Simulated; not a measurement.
All cells below were computed with r2SCAN (plane-wave PAW, no spin polarisation, atoms fixed as given).

**Question.** Which of them gave these results: gap on the mesh 1.97 eV, pressure 1.6 GPa, largest force 0.30 eV/Å, largest positive Bader charge +2.04 e?
A.
LaCuSO (500 eV, 7×7×3 mesh on the cell that ran, as a rule the primitive one, fermi-dirac 0.1 eV)
```cif
data_structure
_symmetry_space_group_name_H-M 'P4/nmm:1'
_symmetry_Int_Tables_number 129
_cell_length_a 3.9693
_cell_length_b 3.9693
_cell_length_c 8.4601
_cell_angle_alpha 90.000
_cell_angle_beta 90.000
_cell_angle_gamma 90.000
_cell_volume 133.29
loop_
_atom_site_label
_atom_site_type_symbol
_atom_site_symmetry_multiplicity
_atom_site_Wyckoff_symbol
_atom_site_fract_x
_atom_site_fract_y
_atom_site_fract_z
_atom_site_occupancy
O1 O 2 a 0.50000 0.50000 0.00000 1
S1 S 2 c 0.50000 0.00000 0.66100 1
La1 La 2 c 0.50000 0.00000 0.14780 1
Cu1 Cu 2 b 0.50000 0.50000 0.50000 1
```
B.
BaAg2GeS4 (500 eV, 5×5×5 mesh on the cell that ran, as a rule the primitive one, fermi-dirac 0.0465 eV)
```
Ge Ag S Ba
1.0
    -3.44198    3.44198    4.04136
     3.44198   -3.44198    4.04136
     3.44198    3.44198   -4.04136
Ge Ag S Ba
1 2 4 1
Cartesian
  0.0000 0.0000 4.0414
  0.0000 3.4420 2.0207
  3.4420 0.0000 2.0207
  1.2963 1.2963 2.7805
  1.2963 -1.2963 5.3023
  2.1457 2.1457 -1.2609
  -1.2963 1.2963 5.3023
  0.0000 0.0000 0.0000
```
C.
CaGeAu (500 eV, 8×8×8 mesh on the cell that ran, as a rule the primitive one, gaussian 0.1722 eV)
```cif
data_structure
_symmetry_space_group_name_H-M 'Imm2'
_symmetry_Int_Tables_number 44
_cell_length_a 4.5116
_cell_length_b 7.3846
_cell_length_c 7.6835
_cell_angle_alpha 90.000
_cell_angle_beta 90.000
_cell_angle_gamma 90.000
_cell_volume 255.99
loop_
_atom_site_label
_atom_site_type_symbol
_atom_site_symmetry_multiplicity
_atom_site_Wyckoff_symbol
_atom_site_fract_x
_atom_site_fract_y
_atom_site_fract_z
_atom_site_occupancy
Ca1 Ca 2 a 0.00000 0.00000 0.40870 1
Ca2 Ca 2 b 0.50000 0.00000 0.77990 1
Ge1 Ge 4 d 0.00000 0.67680 0.67677 1
Au1 Au 4 d 0.50000 0.29720 0.50000 1
```

**Answer.** A. The others gave CaGeAu: no gap, -0.9 GPa; BaAg2GeS4: gap 1.08 eV, -0.7 GPa.

Origins: LaCuSO, a database entry at a rescaled volume; CaGeAu, a known structure type with other elements, at an estimated volume; BaAg2GeS4, a database entry at a rescaled volume. Caveats for one or more cells: wide smearing.

Cost: 3 timed runs behind this (inputs of 6 to 8 atoms) took 84 s to 2.8 min of wall time each, on one thread (processor not recorded). The program was a development build.
